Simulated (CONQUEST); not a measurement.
Here is a CONQUEST 1.3 calculation.

Conquest_input

```
IO.Title GaP
IO.Coordinates coords.dat
IO.FractionalAtomicCoords T
IO.Iprint 2
IO.Iprint_init 1
General.NumberOfSpecies 2
General.PseudopotentialType hamann
AtomMove.TypeOfRun static
AtomMove.FullStress T
Grid.GridCutoff 150
DM.SolutionMethod diagon
Diag.MPMesh T
Diag.GammaCentred T
Diag.MPMeshX 7
Diag.MPMeshY 4
Diag.MPMeshZ 4
Diag.kT 0.00183747
minE.SCTolerance 1e-6
SC.MaxIters 100
IO.AtomChargeOutput T
%block ChemicalSpeciesLabel
1 69.720 Ga
2 30.970 P
%endblock
```

The input coords.dat:

```
    7.2597965405     0.0000000000     0.0000000000
    0.0000000000    11.9675084254     0.0000000000
    0.0000000000     0.0000000000    12.5743364603
8
  0.0118645000   0.0072180000   0.6728405000 1 T T T
  0.5118645000   0.0072180000   0.1728405000 1 T T T
  0.4975165000   0.4955080000   0.8382905000 1 T T T
  0.9975165000   0.4955080000   0.3382905000 1 T T T
  0.4966415000   0.3719340000   0.1698445000 2 T T T
  0.9966415000   0.3719340000   0.6698445000 2 T T T
  0.4956445000   0.8740070000   0.8355965000 2 T T T
  0.9956445000   0.8740070000   0.3355965000 2 T T T
```

Potentials or basis: PseudoDojo NC PBE, DZP, grid cutoff 150 Ha.

Command:

```bash
$ Conquest
```

Question: Predict the Mulliken charges.

Answer: Ga +0.70; P -0.71, -0.69 e.

Question: Estimate the pressure.

Answer: 3.6 GPa.

Question: What does it give for the band gap on the k mesh?

Answer: 1.22 eV.

Question: Estimate the largest force.

Answer: 0.981 eV/Å.

Stress tensor (GPa, compression positive):
```
 3.49 -0.77  0.71
-0.77  4.41 -0.47
 0.71 -0.47  3.01
```

Caveat: the box holds several primitive cells, so bands are folded and the points are those of the box's own zone; an odd mesh through Γ misses points on the zone boundary, where band edges often lie; the basis of atomic orbitals isn't converged, which shifts pressures, moduli and gaps.

Time and hardware: the PBE single point behind this took 83 s of wall time on one thread of AMD EPYC 9R45 (Zen 5). The host was shared with other jobs.
